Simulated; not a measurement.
**SnS under changes of volume**

One of the cells (24.192 Å³/atom); the others are scaled copies at fixed shape and fractional positions:

```
Sn S
1.0
    11.20000    0.00000    0.00000
     0.00000    3.98700    0.00000
     0.00000    0.00000    4.33400
Sn S
4 4
Direct
  0.88060 0.75000 0.88020
  0.61940 0.25000 0.38020
  0.38060 0.75000 0.61980
  0.11940 0.25000 0.11980
  0.14920 0.75000 0.52070
  0.35080 0.25000 0.02070
  0.64920 0.75000 0.97930
  0.85080 0.25000 0.47930
```

| Property | Result |
| --- | --- |
| Program | unnamed code |
| Functional | SVWN5 |
| Potentials or basis | built-in PAW |
| Cutoff | 420 eV (not typed: the program's choice for these potentials) |
| k mesh | 3 × 7 × 6 |
| Occupations | fermi-dirac, width 0.05 eV |
| Spin | no spin polarisation |

```tsv
volume (Å³/atom)	energy over the lowest point (meV/atom)	pressure (GPa)	gap on the mesh (eV)	largest force (eV/Å)
22.740	?	?	?	?
23.224	0.00	0.0	0.82	0.203
23.708	1.86	-1.3	0.88	0.086
24.192	7.43	-2.4	0.93	0.071
24.675	16.33	-3.5	0.98	0.194
25.159	28.21	-4.4	1.01	0.311
25.643	42.76	-5.2	1.03	0.420
```

What does the run at 22.740 Å³/atom give?

Energy over the lowest point 2.28 meV/atom; pressure 1.5 GPa; gap on the mesh 0.74 eV; largest force 0.353 eV/Å.

Worked out: A Birch-Murnaghan fit of order 3 (a polynomial in V^(-2/3)) to the other rows has its minimum at 23.24 Å³/atom with B0 = V·E''(V) = 66 GPa and B' = 4.4 at fixed shape and positions, which overstates the stiffness. It gives 2.31 meV/atom at 22.740 Å³/atom, against the run's 2.28, and -dE/dV = 1.5 GPa, against 1.5. A parabola through the other rows of the gap, of slope 3.79 eV per unit of ln V there, extrapolates to 0.74 eV, against the run's 0.74.

Energies are extrapolated to zero smearing.

Caveats: odd divisions of the mesh miss points on the zone boundary, where band edges often lie, so the gap on the mesh can be too wide; spin-orbit coupling is left out, which moves the levels of the heavy elements; the PAW data sets come from PBE, with cores solved anew for the run's functional, which leaves a small shift of forces and pressure.

A mesh can miss the band edges.

Cost: 7 timed runs behind this (SVWN5 single point; inputs of 8 atoms) took 11 to 18 s of wall time each (median 13 s), on 2 threads of Arm Neoverse V1. Launch command: `dft run input.yaml --threads 2 --pin off --max-ram 5120MiB --backend cpu --events-out ev --progress --plain --runs-dir out`. The hosts were shared with other jobs. The program was a development build.
